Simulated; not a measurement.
# LiPb: moving Pb off its site

LiPb, R-3m, a = 4.987 Å, c = 6.188 Å (as given, not relaxed at this level: 0.1 GPa). The structure is a COD entry; whether it is the stable form wasn't checked. The program: r2SCAN, PAW, 500 eV, Γ-centred 12×12×12 mesh on 2 atoms, Gaussian smearing 0.15 eV; no spin polarisation.

```
Li Pb
1.0
     2.49350    1.43962    2.06267
    -2.49350    1.43962    2.06267
     0.00000   -2.87925    2.06267
Li Pb
1 1
Direct
  0.50000 0.50000 0.50000
  0.00000 0.00000 0.00000
```

Atom 2 (Pb) moves by x along the unit vector (0.000, -0.941, -0.337), with its periodic images; all else is held. y is the free energy of the cell over the start, F the force along the path summed over the moved atoms. Symmetry makes y even in x.

```tsv
x (Å)	y (meV)	F (eV/Å)
-0.5000	225.7	1.05
-0.2500	?	?
0.0000	0.0	0.00
0.0625	3.0	-0.10
0.1250	12.1	-0.20
0.1875	27.6	-0.30
0.3125	79.8	-0.54
0.3750	118.2	-0.69
0.4375	166.3	-0.86
```

**Question.** Fit y = c2 x² + c4 x⁴ to the energies of the other rows, give the force constant, and predict energy and force of the missing row.

**Answer.** Least squares on the rows shown. y = 761.55 x² + 563.83 x⁴. The force constant is 2 c2 = 1.52 eV/Å² (for all images moving together, not for a lone atom). The force −dy/dx at the missing row is 0.42 eV/Å (computed 0.42). At x = -0.2500 the fit asked for gives 49.8 meV. The run gave 49.9 meV, so the fit is 0.1 meV too low, within twice the rms miss on the fitted rows (0.08 meV).

Spin–orbit coupling is left out, which can shift energies with elements as heavy as these.

Run times: 9 of the runs behind this (r2SCAN single point; inputs of 2 atoms) needed 23 to 98 s of wall time each (median 72 s), on one thread of Arm Neoverse V1. Launch command: `dft run input.yaml --threads 1 --pin off --max-ram 2560MiB --backend cpu --events-out ev --progress --plain --runs-dir out`. The hosts were shared, and the program was a development build.
